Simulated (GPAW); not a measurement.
Runs of GPAW 26.7.0 on ZnSe (Stilleite). Symmetry: F-43m, No. 216, cubic system. The conventional cell has a = 5.668 Å, b = 5.668 Å, c = 5.668 Å, α = 90.00°, β = 90.00°, γ = 90.00°. Se (site symmetry -43m) is surrounded by 4 Zn at 2.45 Å. Around Zn (site symmetry -43m) lie 4 Se at 2.45 Å. 

```csv
task,level,potentials or basis,spin,fixed moment (μB),cell,k mesh,cutoff (eV),smearing,maxiter,band path,band points,spin axis theta (degrees),spin axis phi (degrees),grid spacing,other keys,mesh quality,gap on the mesh (eV),pressure (GPa)
band structure,RPBE+D3(BJ)+ATM,"the program's PAW data sets (release 1.2.1) made for this functional, pw","SOC, no magnetisation",-,volume scaled by 0.8,9 × 9 × 9,600,fermi-dirac 0.05 eV,150,"GXWKGLUWLK,UX",80,90,0,-,-,not flagged,2.28,14.1
single point,PBE,"GPAW PAW data sets (gpaw-data 1.2.1), pw",off,-,as given,8 × 8 × 8,600,fermi-dirac 0.05 eV,150,-,-,-,-,-,-,not flagged,1.30,(a)
single point,PBE,"GPAW PAW data sets (gpaw-data 1.2.1), pw",off,-,volume scaled by 1.04,7 × 7 × 7,450,fermi-dirac 0.05 eV,80,-,-,-,-,-,-,not flagged,1.14,-0.7
single point,rSCAN,"GPAW PAW data sets (gpaw-data 1.2.1), fd",off,-,volume scaled by 0.88,9 × 9 × 9,-,fermi-dirac 0.05 eV,150,-,-,-,-,0.15 Å,-,not flagged,(b),-
relaxation of the atoms,M06-L,"GPAW PAW data sets (gpaw-data 1.2.1), pw",off,-,"atoms relaxed from: atoms moved at random, drawn with an rms of 0.02 Å",4 × 4 × 4,600,fermi-dirac 0.05 eV,150,-,-,-,-,-,-,coarse,1.60,-
single point,PBE,"GPAW PAW data sets (gpaw-data 1.2.1), pw",off,-,"atoms moved at random, drawn with an rms of 0.05 Å",8 × 8 × 8,600,fermi-dirac 0.05 eV,150,-,-,-,-,-,-,not flagged,1.24,2.2
one-shot levels on a semilocal density,r2SCAN,"GPAW PAW data sets (gpaw-data 1.2.1), pw",off,-,as given,6 × 6 × 6,400,fermi-dirac 0.001 eV,150,-,-,-,-,-,-,not flagged,1.87,-
dielectric tensor,PBE,"GPAW PAW data sets (gpaw-data 1.2.1), pw",off,-,as given,7 × 7 × 7,400,fermi-dirac 0.001 eV,150,-,-,-,-,-,-,not flagged,1.30,-
```

Question: Estimate the missing entries.

Answer: (a) 2.1; (b) 2.44.

Caveats: some runs use coarse meshes; the PAW data sets were made with another functional, which shifts forces and pressure a little (some runs); spin-orbit coupling was added after a scalar SCF, so levels and gaps hold it while energy, forces, pressure and moments don't (some runs); this program's spin-orbit splittings come out too wide for heavy elements (some runs); the cutoff is short for stress and forces, so pressures can be off by a GPa or more (some runs); the real-space grid changes only in steps as the cell moves (some runs); energy and the plain gap are those of the semilocal run (some runs).

A k mesh can miss the band edges, and rows without SOC leave out spin-orbit coupling on Se.

Run times: 8 timed runs behind this (inputs of 2 atoms) needed 6.1 s to 8.7 min of wall time each (median 1.9 min), on one thread of various Arm Neoverse and Intel Xeon processors. Of these: PBE single point (3 runs), 6.1 s to 2.3 min each; rSCAN single point, 94 s; M06-L relaxation, 8.7 min. Each time covers all that its run computed. The hosts were shared with other jobs, which can slow a run.
